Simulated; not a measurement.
**ScF3 under changes of volume**

One of the cells (16.150 Å³/atom); the others are scaled copies at fixed shape and fractional positions:

```xyz
4
Lattice="4.0125 0.0000 0.0000 0.0000 4.0125 0.0000 0.0000 0.0000 4.0125" Properties=species:S:1:pos:R:3 pbc="T T T"
Sc    0.0000    0.0000    0.0000
F     0.0000    0.0000    2.0062
F     0.0000    2.0062    0.0000
F     2.0062    0.0000    0.0000
```

* Program: an electronic-structure code
* Functional: LDA
* Potentials or basis: JTH PAW LDA
* Cutoff: 1500 eV
* Density cutoff: 7500 eV
* k mesh: 7 × 7 × 7
* Occupations: fermi-dirac, width 0.05 eV
* Spin: no spin polarisation

```tsv
volume (Å³/atom)	energy over the lowest point (meV/atom)	pressure (GPa)	gap on the mesh (eV)
15.181	6.24	4.0	6.55
15.504	?	?	?
15.827	0.00	-0.7	6.34
16.150	3.51	-2.7	6.24
16.473	10.83	-4.5	6.14
16.796	21.54	-6.1	6.03
17.119	35.30	-7.5	5.94
```

Task: What does the run at 15.504 Å³/atom give?

Result: Energy over the lowest point 0.74 meV/atom; pressure 1.5 GPa; gap on the mesh 6.44 eV.

Worked out: A Birch-Murnaghan fit of order 3 (a polynomial in V^(-2/3)) to the other rows has its minimum at 15.72 Å³/atom with B0 = V·E''(V) = 107 GPa and B' = 4.5. It gives 0.74 meV/atom at 15.504 Å³/atom, against the run's 0.74, and -dE/dV = 1.5 GPa, against 1.5. A straight line through the other rows of the gap, of slope -5.1 eV per unit of ln V, gives 6.44 eV, against the run's 6.44.

Energies are extrapolated to zero smearing.

Caveats: odd divisions of the mesh miss points on the zone boundary, where band edges often lie, so the gap on the mesh can be too wide.

A mesh can miss the band edges.

Run times: 7 timed runs behind this (LDA single point; inputs of 4 atoms) took 4.5 to 7.2 s of wall time each (median 5.2 s), on 2 threads of Arm Neoverse V1. Launch command: `dft run input.yaml --threads 2 --pin off --max-ram 5120MiB --backend cpu --events-out ev --progress --plain --runs-dir out`. The hosts were shared, and the program was a development build.
